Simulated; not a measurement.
Runs of the program on LuAs. Symmetry: Fm-3m, No. 225, cubic system. The conventional cell has a = 5.676 Å, b = 5.676 Å, c = 5.676 Å, α = 90.00°, β = 90.00°, γ = 90.00°. Lu (site symmetry m-3m) has 6 As at 2.84 Å as nearest neighbours. As (site symmetry m-3m) has 6 Lu at 2.84 Å as nearest neighbours. The cell is a database's computed one.

```tsv
task	level	spin	cell	k mesh	cutoff (eV)	points for each segment of the path	gap on the mesh (eV)	pressure (GPa)	relaxed volume (Å³/atom)
relaxation of cell and atoms	PBEsol	off	relaxed	8 × 8 × 8	420	-	-	0.0	(a)
band structure	revPBE	off	as given	8 × 8 × 8	420	14	none	2.6	-
band structure	r2SCAN	off	as given	8 × 8 × 8	500	14	none	0.0	-
band structure	LDA	SOC, no magnetisation	as given	6 × 6 × 6	420	14	none	(b)	-
relaxation of cell and atoms	RPBE	off	relaxed	8 × 8 × 8	420	-	none	0.0	23.84
band structure	PBEsol	SOC, no magnetisation	as given	6 × 6 × 6	420	14	none	-3.1	-
relaxation of cell and atoms	BLYP	off	relaxed	8 × 8 × 8	420	-	-	0.0	24.24
relaxation of cell and atoms	LDA	off	relaxed	8 × 8 × 8	420	-	none	0.0	21.37
```

Alike in all rows: potentials or basis built-in PAW; smearing fermi-dirac 0.05 eV.

Q: Estimate the missing entries.

A: (a) 22.08; (b) -5.8.

Caveats: the PAW data sets come from PBE, with cores solved anew for the run's functional, which leaves a small shift of forces and pressure; the plane-wave basis is chosen anew once the cell has moved, so the energies of steps on either side of that aren't comparable (some runs); spin-orbit coupling is left out, which moves the levels of the heavy elements (some runs).

A k mesh can miss the band edges, and rows without SOC leave out spin-orbit coupling on As, Lu.

A gap of «none» marks a metal or a gap under the smearing width.

Run times: 8 timed runs behind this (inputs of 2 atoms) needed 3 to 37 s of wall time each (median 6.3 s), on 2 threads of Arm Neoverse V1. Among them: revPBE band structure, 3 s; RPBE cell relaxation, 5.6 s; BLYP cell relaxation, 6.2 s; LDA cell relaxation, 6.5 s; LDA band structure with spin-orbit coupling, 22 s; PBEsol band structure with spin-orbit coupling, 37 s. This isn't a like-for-like benchmark. The hosts were shared, and the program was a development build.
